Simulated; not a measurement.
## TaF$_{3}$: frozen-core PAW against all-electron methods

```
Ta F
1.0
     3.90120    0.00000    0.00000
     0.00000    3.90120    0.00000
     0.00000    0.00000    3.90120
Ta F
1 3
Direct
  0.00000 0.00000 0.00000
  0.50000 0.00000 0.00000
  0.00000 0.50000 0.00000
  0.00000 0.00000 0.50000
```

Atoms are numbered in the order listed.

Conventional cell: a = 3.901 Å, b = 3.901 Å, c = 3.901 Å, α = 90.00°, β = 90.00°, γ = 90.00°. Ta (atom 1) has 6 F at 1.95 Å as nearest neighbours. F (atom 2) has 2 Ta at 1.95 Å as nearest neighbours.

The geometry is COD entry 2311073, unchecked; take it as a test cell.

Spin–orbit coupling is left out, though it moves levels of the heavy atoms by tenths of an eV or more.

Methods: DFT, LDA, PAW with the program's default frozen-core files, scalar-relativistic; DFT, LDA, all-electron LAPW, scalar-relativistic.

For PAW: a Γ-centred 7×7×7 k mesh, Fermi–Dirac smearing of 0.03 eV, cutoff 420 eV, no spin polarisation; the PAW files were made with PBE, and the program remakes their frozen cores for this functional. LAPW targets a basis error of 1 meV/atom. The runs share mesh, smearing and spin set-up. Plane-wave (PAW) pressures include the program's estimate of the Pulay term.

Stress and pressure are positive in compression.

Levels count from the Fermi level.

PAW results:

```tsv
quantity	PAW
pressure (GPa)	15.59
highest filled level at X (eV)	-1.171
lowest empty level at X (eV)	0.381
highest filled level at R (eV)	-8.445
lowest empty level at R (eV)	1.809
```

**Question.** What does LAPW (all electrons) give for the same quantities?

**Answer.** 
```json
{"quantity": "pressure (GPa)", "LAPW": "15.52"}
{"quantity": "highest filled level at X (eV)", "LAPW": "-1.171"}
{"quantity": "lowest empty level at X (eV)", "LAPW": "0.382"}
{"quantity": "highest filled level at R (eV)", "LAPW": "-8.441"}
{"quantity": "lowest empty level at R (eV)", "LAPW": "1.811"}
```

Of two timed runs behind this (inputs of 4 atoms), the shorter needed 25 s of wall time and the longer 27 s, on one thread of AMD EPYC 9R45 (Zen 5). Launch command: `dft run input.yaml --threads 1 --pin off --max-ram 4096MiB --backend cpu --events-out ev --progress --plain --runs-dir out`. The hosts were shared with other jobs. The program was a development build.
